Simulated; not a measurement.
The system is EuP2Rh2.

```
Eu Rh P
1.0
    -2.01094    2.01094    4.95597
     2.01094   -2.01094    4.95597
     2.01094    2.01094   -4.95597
Eu Rh P
1 2 2
Direct
  0.00000 0.00000 0.00000
  0.25000 0.75000 0.50000
  0.75000 0.25000 0.50000
  0.38438 0.38438 0.00000
  0.61562 0.61562 0.00000
```

The cell comes from a database or a generator and needn't be the stable form of this composition.

- Program: an electronic-structure code
- Task: single point
- Functional: PBE
- Potentials or basis: built-in PAW
- Cutoff: 420 eV (not typed: the program's choice for these potentials)
- k mesh: 9 × 9 × 9
- Occupations: fermi-dirac, width 0.05 eV
- Spin: collinear spin, ferromagnetic start
- Starting moments: [7.0, 0.6, 0.6, 0.0, 0.0] μB

On this cell: pressure 1.4 GPa; largest force 0.108 eV/Å; net moment 6.62 μB per cell; site moments Eu +6.57; Rh -0.04; P -0.02 μB; band gap on the k mesh none (metal or under the smearing width).

The same run follows on a disturbed copy (atoms moved at random, drawn with an rms of 0.05 Å):

```
CELL_PARAMETERS angstrom
-2.01094 2.01094 4.95597
2.01094 -2.01094 4.95597
2.01094 2.01094 -4.95597
ATOMIC_POSITIONS crystal
Eu 0.00287 0.01434 0.00934
Rh 0.24573 0.75820 0.50649
Rh 0.75545 0.24957 0.50363
P 0.39270 0.37810 0.01371
P 0.60414 0.61656 0.98406
```

Problem. What changes?

Solution. The energy (extrapolated to zero smearing) moves by +18.0 meV/atom; pressure 3.2 GPa; largest force 0.996 eV/Å; net moment 6.67 μB per cell; site moments Eu +6.57; Rh -0.03; P -0.01 μB; band gap on the k mesh none (metal or under the smearing width).

Forces on the atoms (eV/Å):
```
Eu  -0.226  0.008 -0.393
Rh  -0.422 -0.005  0.143
Rh   0.246 -0.030  0.005
P    0.256 -0.452  0.849
P    0.145  0.480 -0.605
```

Stress tensor (GPa, compression positive):
```
 2.96 -0.08  0.24
-0.08  2.98 -1.02
 0.24 -1.02  3.66
```

Caveats: spin-orbit coupling is left out, which moves the levels of the heavy elements; a cell with one magnetic atom can't hold antiferromagnetic order, which such compounds often take; without U or exact exchange the f levels are misplaced, which can close gaps and shift moments and volumes.

Time and hardware: of two timed runs behind this (PBE single point; inputs of 5 atoms), the shorter took 27 s of wall time and the longer 3.7 min, on 2 threads of Arm Neoverse V1. Launch command: `dft run input.yaml --threads 2 --pin off --max-ram 5120MiB --backend cpu --events-out ev --progress --plain --runs-dir out`. The hosts were shared, so the times are rough. The program was a development build.
